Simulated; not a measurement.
**Sensitivity of the gradients in C3N4 to the input**

Cell: a Materials Project structure (computed, not necessarily an observed phase), atoms as given.

Space group P-6m2 (No. 187); a = 7.1345, c = 7.0399 Å, γ = 120.00°.

| site | Wyckoff | site symmetry | x | y | z |
| --- | --- | --- | --- | --- | --- |
| C1 | 3j | mm2 | 0.0952 | 0.5476 | 0.0000 |
| C4 | 3j | mm2 | 0.7794 | 0.5587 | 0.0000 |
| C7 | 3k | mm2 | 0.1125 | 0.2249 | 0.5000 |
| C10 | 3k | mm2 | 0.7864 | 0.2136 | 0.5000 |
| N13 | 1c | -6m2 | 0.3333 | 0.6667 | 0.0000 |
| N14 | 6l | m.. | 0.6684 | 0.0053 | 0.0000 |
| N17 | 1e | -6m2 | 0.6667 | 0.3333 | 0.0000 |
| N18 | 6m | m.. | 0.0020 | 0.3297 | 0.5000 |
| N21 | 1b | -6m2 | 0.0000 | 0.0000 | 0.5000 |
| N22 | 1f | -6m2 | 0.6667 | 0.3333 | 0.5000 |

One atom of each set is listed.

Reference run. The numbers come from a DFT calculation (PBE, plane waves and PAW, scalar-relativistic, 420 eV cutoff, Γ-centred 5×5×4 k-points, Fermi–Dirac smearing 0.02 eV).

Q: The input is changed as follows: `basis.xc_grid`: not typed → 3; `basis.ecutwfc`: not typed → 200 eV. What happens to V_zz (10²¹ V/m²) and η?

A: 

```csv
site,V_zz reference,η reference,V_zz changed,η changed
C1,-2.00,0.62,-0.89,0.17
C4,-2.59,0.29,-1.47,0.36
C7,-2.57,0.34,-1.45,0.32
C10,-2.06,0.47,-0.94,0.30
N13,-8.26,0.00,-6.35,0.00
N14,-9.37,0.28,-6.75,0.46
N17,-2.85,0.00,-2.30,0.00
N18,-9.38,0.27,-6.75,0.45
N21,-2.75,0.00,-2.22,0.00
N22,-8.28,0.00,-6.36,0.00
```

The largest change of V_zz is on N18, from -9.38 to -6.75. In per cent, |V_zz| changes by -56 to -43 on C, -28 to -19 on N (all sites that start above 0.5). Where |V_zz| stays above 0.1 and the axes keep their order, η moves most on N14, from 0.28 to 0.46. On C4, C7, C10, C1 V_xx and V_yy change places (or their axes turn by over 50°), so the two values of η hide a larger change. At these positions the changed run has forces up to 1.7 eV/Å, so its atoms aren't at their own equilibrium. SCF iterations: 9 and 10. New warnings: cutoff below recommended. In the changed run the cutoff of 200 eV lies below the one recommended for these PAW files, so its values aren't converged ones.

Run times: of two timed runs behind this (inputs of 28 atoms), the shorter needed 30 s of wall time and the longer 63 s, on one thread of Arm Neoverse V1. Launch command: `dft run input.yaml --threads 1 --pin off --max-ram 2560MiB --backend cpu --events-out ev --progress --plain --runs-dir out`. The hosts were shared with other jobs. The program was a development build.
